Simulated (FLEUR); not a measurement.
## ScF3 under changes of volume

One of the cells (16.150 Å³/atom); the others are scaled copies at fixed shape and fractional positions:

```
Sc F
1.0
     4.01245    0.00000    0.00000
     0.00000    4.01245    0.00000
     0.00000    0.00000    4.01245
Sc F
1 3
Direct
  0.00000 0.00000 0.00000
  0.00000 0.00000 0.50000
  0.00000 0.50000 0.00000
  0.50000 0.00000 0.00000
```

```yaml
Program: FLEUR MaX-R8.1 (later development tree)
Functional: Wu-Cohen GGA
Potentials_or_basis: all-electron
Basis: FLAPW
Kmax: 5.08 1/bohr
k_mesh: 7 × 7 × 7
Occupations: fermi-dirac, width 0.05 eV
Spin: no spin polarisation
```

| volume (Å³/atom) | energy over the lowest point (meV/atom) | gap on the mesh (eV) |
| --- | --- | --- |
| 15.181 | 24.52 | 6.63 |
| 15.504 | ? | ? |
| 16.150 | 0.00 | 6.32 |
| 16.796 | 4.23 | 6.11 |
| 17.119 | 11.60 | 6.01 |

Question: What does the run at 15.504 Å³/atom give?

Answer: Energy over the lowest point 11.50 meV/atom; gap on the mesh 6.53 eV.

Worked out: A Birch-Murnaghan fit of order 2 (a polynomial in V^(-2/3)) to the other rows has its minimum at 16.28 Å³/atom with B0 = V·E''(V) = 96 GPa. It gives 11.62 meV/atom at 15.504 Å³/atom, against the run's 11.50. A straight line through the other rows of the gap, of slope -5.16 eV per unit of ln V, gives 6.52 eV, against the run's 6.53.

Energies are extrapolated to zero smearing.

Caveats: an odd mesh through Γ misses points on the zone boundary, where band edges often lie.

Timing: 5 timed runs behind this (inputs of 4 atoms) took 1.9 to 2.9 min of wall time each (median 2.4 min), on one thread of Arm Neoverse V1. Launch command: `inpgen -f crystal.txt -profile fastHighL; fleur_MPI`. The hosts were shared, so the times are rough.
